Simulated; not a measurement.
NbGa₃: stiffness from a series of strains

```
CELL_PARAMETERS angstrom
-1.89650 1.89650 4.35245
1.89650 -1.89650 4.35245
1.89650 1.89650 -4.35245
ATOMIC_POSITIONS crystal
Nb 0.00000 0.00000 0.00000
Ga 0.50000 0.50000 0.00000
Ga 0.75000 0.25000 0.50000
Ga 0.25000 0.75000 0.50000
```

Atoms are numbered in the order listed.

The cell comes from COD entry 8107412, which wasn't checked; take it as a given geometry.

Method: DFT, LDA, all-electron LAPW, scalar-relativistic.

The runs use a Γ-centred 14×14×14 k mesh, Fermi–Dirac smearing of 0.05 eV, basis error target 0.5 meV/atom, no spin polarisation.

The strain is applied along the Cartesian axes of the cell as listed (the other components stay zero). Fractional coordinates are held (clamped ions).

σ is the change of stress from the unstrained cell, whose pressure is -5.42 GPa (positive in compression); in σ tension is positive, so slopes are stress–strain coefficients at that pressure. In a metal the k mesh adds noise.

Only quantities that a quadratic follows smoothly over the whole series are listed; rougher ones are left out.

```tsv
εxx = εyy	σzz (GPa)	σxx (GPa)
-0.0200	-2.13	-7.37
0.0000	0.00	0.00
0.0100	0.93	3.01
0.0200	1.78	5.66
```

Fit the series and read off the stiffness at zero strain.

Least-squares fits y = p0 + p1 x + p2 x² to the rows give σzz (GPa): p1 = 97.7, p2 = -430; σxx (GPa): p1 = 326, p2 = -2100. So C13 + C23 = 98 GPa and C11 + C12 = 326 GPa, for these axes.

One run, at εxx = εyy = -0.0100, is withheld. Predict its row.

The fits give -1.02, -3.48; the run gave -1.02, -3.45.

Cost: 5 timed runs behind this (inputs of 4 atoms) took 4.9 to 7.6 min of wall time each (median 5.4 min), on one thread of Arm Neoverse V1. Launch command: `dft run input.yaml --threads 1 --pin off --max-ram 4096MiB --backend cpu --events-out ev --progress --plain --runs-dir out`. The hosts were shared, and the program was a development build.
